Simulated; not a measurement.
# SnSe2 under changes of volume

One of the cells (25.726 Å³/atom); the others are scaled copies at fixed shape and fractional positions:

```
CELL_PARAMETERS angstrom
3.81100 0.00000 0.00000
-1.90550 3.30042 0.00000
0.00000 0.00000 6.13600
ATOMIC_POSITIONS crystal
Sn 0.00000 0.00000 0.00000
Se 0.66667 0.33333 0.75100
Se 0.33333 0.66667 0.24900
```

| Property | Result |
| --- | --- |
| Program | unnamed code |
| Functional | r2SCAN |
| Potentials or basis | all-electron LAPW, scalar-relativistic |
| Cutoff | 239 eV (chosen from the basis error) |
| Basis error allowed | 0.002 eV/atom |
| k mesh | 8 × 8 × 5 |
| Occupations | fermi-dirac, width 0.05 eV |
| Spin | no spin polarisation |

| volume (Å³/atom) | energy over the lowest point (meV/atom) | pressure (GPa) | gap on the mesh (eV) | largest force (eV/Å) |
| --- | --- | --- | --- | --- |
| 24.182 | 74.13 | 9.4 | 1.20 | 1.199 |
| 24.697 | 47.41 | 7.3 | 1.16 | 0.953 |
| 25.212 | 27.28 | 5.3 | 1.13 | 0.726 |
| 25.726 | 13.07 | 3.6 | 1.10 | 0.517 |
| 26.241 | 4.16 | 2.0 | 1.07 | 0.324 |
| 26.755 | 0.00 | 0.6 | 1.03 | 0.146 |
| 27.270 | ? | ? | ? | ? |

Question: What does the run at 27.270 Å³/atom give?

Answer: Energy over the lowest point 0.09 meV/atom; pressure -0.6 GPa; gap on the mesh 1.00 eV; largest force 0.019 eV/Å.

Worked out: A Birch-Murnaghan fit of order 3 (a polynomial in V^(-2/3)) to the other rows has its minimum at 26.99 Å³/atom, just outside them, with B0 = V·E''(V) = 66 GPa and B' = 4.6 at fixed shape and positions, which overstates the stiffness. It gives 0.12 meV/atom at 27.270 Å³/atom, against the run's 0.09, and -dE/dV = -0.7 GPa, against -0.6. A straight line through the other rows of the gap, of slope -1.62 eV per unit of ln V, extrapolates to 1.00 eV, against the run's 1.00.

Energies are extrapolated to zero smearing.

Caveats: spin-orbit coupling is left out, which moves the levels of the heavy elements; an odd mesh through Γ misses points on the zone boundary, where band edges often lie; forces of over 1 eV/Å show positions far from the minimum, so gaps and moduli don't describe the material at rest (some runs).

Time and hardware: 7 timed runs behind this (r2SCAN single point; inputs of 3 atoms) took 15 s of wall time each, on 2 threads of Arm Neoverse V1. Launch command: `dft run input.yaml --threads 2 --pin off --max-ram 8192MiB --backend cpu --events-out ev --progress --plain --runs-dir out`. The hosts were shared, and the program was a development build.
